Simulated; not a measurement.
Clean, relaxed (010) surface of Ge₂Pt, space group Pnnm (No. 58) (top face towards +c; atoms held fixed, by place in the list: 1, 2, 3, 4):

```xyz
9
Lattice="2.9981 0.0000 0.0000 0.0000 5.8248 0.0000 0.0000 0.0000 24.8746" Properties=species:S:1:pos:R:3 pbc="T T T"
Ge    1.4990    1.9264    8.5000
Pt    0.0000    0.0000    9.3008
Ge    1.4990    3.8985   10.1016
Ge    0.0000    0.9861   11.6365
Pt    1.4990    2.8860   12.4385
Ge    0.0000    4.7744   13.2215
Ge    1.4990    1.9592   14.8312
Pt    0.0000   -0.0054   15.4563
Ge    1.4990    3.9914   16.3689
```

Theory: DFT PBE, scalar-relativistic, plane waves, PAW. Plane waves to 420 eV, a k mesh through Γ of 10×5×1 on the computed 9-atom cell and Gaussian smearing (0.10 eV); no spin polarisation. A dipole correction removes the field between periodic images along c.

CH is adsorbed on the top face, one adsorbate per 17.5 Å², and relaxed from 3 starting sites (fractions of a and b). The adsorption energy is E(slab + adsorbate) − E(slab) − E(free adsorbate, spin-polarised where open-shell). Heights count from the highest slab atom after relaxation. Δφ is the top face's. Δp counts per cell along +c. Bonded neighbours lie within 1.25 times the sum of covalent radii (1.35 for H) and, on that scale, within 12 % of the closest. With the adsorbate the cell is lengthened along c to keep the vacuum.

| start | ends at | E_ads (eV) | height (Å) | shortest contact | Δφ (eV) | Δp (e·Å) | whole? |
| --- | --- | --- | --- | --- | --- | --- | --- |
| top (Ge) at (0.50, 0.69) | (0.50, 0.65), 1 bonded neighbour (Ge) | -3.21 | 1.84 | C–Ge 1.85 Å | +0.61 | -0.055 | yes |
| hollow (Ge-Pt-Pt) at (0.50, 0.89) | (0.50, 0.85), 3 bonded neighbours (Ge and Pt), largest slab move 1.2 Å | -4.88 | -0.28 | C–Ge 1.98 Å | -0.35 | +0.035 | yes |
| bridge (Ge-Pt) at (0.75, 0.84) | (0.99, 0.76), 3 bonded neighbours (Ge and Pt) | -5.25 | 0.76 | C–Ge 1.86 Å | -0.87 | +0.086 | yes |

Among the sites tried, the lowest end comes from the bridge (Ge-Pt) at (0.75, 0.84) start; other sites may lie lower.

Each end is the local minimum or symmetric point that its start leads to. Where slab atoms move by over 1 Å the face has restacked or been rebuilt, which that row's energy includes. The slab is only 7.9 Å thick, so the energies aren't converged with thickness.

The adsorbed runs have no spin polarisation, so weakly bound open-shell ends lie too high.

Wall time of the runs, where recorded: PBE cell relaxation (6 atoms), 78 s on one thread; PBE relaxation (5 runs, 2 to 11 atoms), 74 s to 5.8 min each on 1 to 2 threads. They ran on various AMD EPYC, Arm Neoverse and Intel Xeon processors (where recorded). Launch command of the longest: `dft run input.yaml --threads 2 --pin off --max-ram 5120MiB --backend cpu --events-out ev --progress --plain --runs-dir out`. This isn't a like-for-like benchmark. Some hosts were shared, and the program was a development build.
